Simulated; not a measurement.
The calculation used DFT PBE, scalar-relativistic, plane waves, PAW. Settings: cutoff 420 eV, Γ-centred meshes spaced at most about 0.3 Å⁻¹ (2π included), Gaussian smearing. No spin polarisation.

These are static total energies at zero pressure.

Two forms of MgZnO2 were relaxed alike.

A.

```cif
data_structure
_symmetry_space_group_name_H-M 'Cmmm'
_symmetry_Int_Tables_number 65
_cell_length_a 7.8680
_cell_length_b 7.8909
_cell_length_c 3.2994
_cell_angle_alpha 90.000
_cell_angle_beta 90.000
_cell_angle_gamma 90.000
_cell_volume 204.84
loop_
_atom_site_label
_atom_site_type_symbol
_atom_site_symmetry_multiplicity
_atom_site_Wyckoff_symbol
_atom_site_fract_x
_atom_site_fract_y
_atom_site_fract_z
_atom_site_occupancy
Mg1 Mg 4 i 0.50000 0.18168 0.00000 1
Zn1 Zn 4 h 0.81989 0.00000 0.50000 1
O1 O 4 j 0.50000 0.31542 0.50000 1
O2 O 4 g 0.31921 0.00000 0.00000 1
```

B.

```cif
data_structure
_symmetry_space_group_name_H-M 'R3m:H'
_symmetry_Int_Tables_number 160
_cell_length_a 3.2688
_cell_length_b 3.2688
_cell_length_c 15.8956
_cell_angle_alpha 90.000
_cell_angle_beta 90.000
_cell_angle_gamma 120.000
_cell_volume 147.09
loop_
_atom_site_label
_atom_site_type_symbol
_atom_site_symmetry_multiplicity
_atom_site_Wyckoff_symbol
_atom_site_fract_x
_atom_site_fract_y
_atom_site_fract_z
_atom_site_occupancy
Mg1 Mg 3 a 0.33333 0.66667 0.16526 1
Zn1 Zn 3 a 0.00000 0.00000 0.00087 1
O1 O 3 a 0.00000 0.00000 0.12643 1
O2 O 3 a 0.33333 0.66667 0.29076 1
```

Question: Which form is favoured at zero pressure, and by what margin per atom?

Answer: B is lower, by 8 meV/atom. A has space group Cmmm (No. 65), 12.8 Å³/atom and a gap of 2.00 eV on its mesh; B has Mg and Zn ordered on zinc blende sites, space group R3m (No. 160), 12.3 Å³/atom and a gap of 1.64 eV. The denser one is the lower, and pressure would at first widen the difference. In A, around Mg lie 4 O at 1.96–2.02 Å; Zn is surrounded by 4 O at 1.98–2.03 Å; O on a site of symmetry m2m has 2 Mg at 1.96 Å and 2 Zn at 2.03 Å; 1 more site not described. In B, Mg has 4 O at 1.99 Å; around Zn lie 4 O at 2.00–2.01 Å; around O on its first site lie 3 Mg at 1.99 Å and 1 Zn at 2.00 Å; 1 more site not described. Both come from invented guesses. Shaken at random and relaxed again, A came back. Shaken at random and relaxed again, B came back. The lowest form computed isn't among them: it has Mg and Zn ordered on wurtzite sites, space group P3m1 (No. 156), 12.3 Å³/atom, is reached from a Materials Project cell and lies 15 meV/atom below the best shown. Checks on B: no imaginary mode at Γ (other wave vectors untested).

Kohn–Sham gaps at this level usually fall short of measured ones. Some structure types and database cells were kept out of the candidates from the start, so a known form may be missing.
